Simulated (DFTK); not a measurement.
## B2W: single point with PBE

Crystal: B2W.

```xyz
3
Lattice="3.0200 0.0000 0.0000 -1.5100 2.6154 0.0000 0.0000 0.0000 3.0500" Properties=species:S:1:pos:R:3 pbc="T T T"
W     0.0000    0.0000    0.0000
B     1.5100    0.8718    1.5250
B     0.0000    1.7436    1.5250
```

```json
{"Program": "DFTK 0.8.2", "Task": "single point", "Functional": "PBE", "Potentials or basis": "dojo.nc.sr.pbe.v0_4_1.standard.upf (PBE)", "Cutoff": "1034 eV", "k mesh": "10 × 10 × 9", "Occupations": "fermi-dirac, width 0.05 eV", "Spin": "no spin polarisation", "Valence electrons": "B 3, W 14", "SCF tolerance on the density": "1e-06"}
```

* Pressure: 37.6 GPa
* Band gap on the k mesh: none (metal or under the smearing width)

Stress tensor (GPa, compression positive):
```
32.01  0.00  0.00
 0.00 32.01  0.00
 0.00  0.00 48.82
```

Levels at points of the mesh, in eV from the Fermi level:
| k point | band 6 | band 7 | band 8 | band 9 | band 10 | band 11 | band 12 | band 13 | band 14 | band 15 |
| --- | --- | --- | --- | --- | --- | --- | --- | --- | --- | --- |
| (0.00, 0.00, 0.00) | -6.31 | -6.31 | -6.18 | -3.77 | 0.39 | 0.39 | 3.35 | 3.35 | 3.48 | 3.48 |
| (-0.50, 0.00, 0.00) | -11.35 | -6.45 | -6.40 | -5.55 | -0.62 | 1.44 | 1.47 | 2.31 | 5.74 | 7.03 |

It took 110 s on 1 thread of Intel(R) Xeon(R) 6975P-C (Granite Rapids) (shared host), peak memory 1.9 GiB.

Caveat: the pressure on the cell as given is tens of GPa. The run has no spin-orbit coupling, so splittings on W are missing.
